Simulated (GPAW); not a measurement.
The system is ZrS.

```
CELL_PARAMETERS angstrom
0.00000 2.62500 2.62500
2.62500 0.00000 2.62500
2.62500 2.62500 0.00000
ATOMIC_POSITIONS crystal
Zr 0.00000 0.00000 0.00000
S 0.50000 0.50000 0.50000
```

| Item | Value |
| --- | --- |
| Program | GPAW 26.7.0 |
| Task | relaxation of cell and atoms |
| Functional | PBEsol |
| Dispersion | D4 |
| Potentials or basis | PAW data sets generated in the run's folder for this functional |
| Cutoff | 600 eV |
| Basis | pw |
| k mesh | 9 × 9 × 9 |
| Occupations | fermi-dirac, width 0.05 eV |
| Spin | no spin polarisation |

At the start: pressure -8.7 GPa; volume 18.09 Å³/atom.

Problem. How do energy, volume and symmetry change on relaxing?

Solution. Over 4 steps the energy falls by 32.2 meV/atom and the volume is 16.95 Å³/atom (-6.3 %); space group Fm-3m (No. 225, to 0.05 Å).

Step by step:
```csv
step,energy change (eV),largest force (eV/Å),pressure (GPa),volume (Å³)
1,0.0000,0.0000,-8.68,36.18
2,-0.0346,0.0000,-6.17,35.42
3,-0.0640,0.0000,0.60,33.76
4,-0.0643,0.0000,-0.03,33.90
```

Final structure:
```yaml
crystal:
  lattice:
    - [0.00000, 2.56874, 2.56874]
    - [2.56874, 0.00000, 2.56874]
    - [2.56874, 2.56874, 0.00000]
  atoms:
    - { symbol: Zr, position: [0.00000, 0.00000, 0.00000] }
    - { symbol: S, position: [0.50000, 0.50000, 0.50000] }
```

Caveat: the real-space grid changes only in steps as the cell moves; pairwise dispersion overbinds metals, which lowers pressure and volume.

The PBEsol+D4 cell relaxation behind this (2 atoms in its input) took 1.7 min on one thread of Arm Neoverse V2. The host was shared with other jobs.
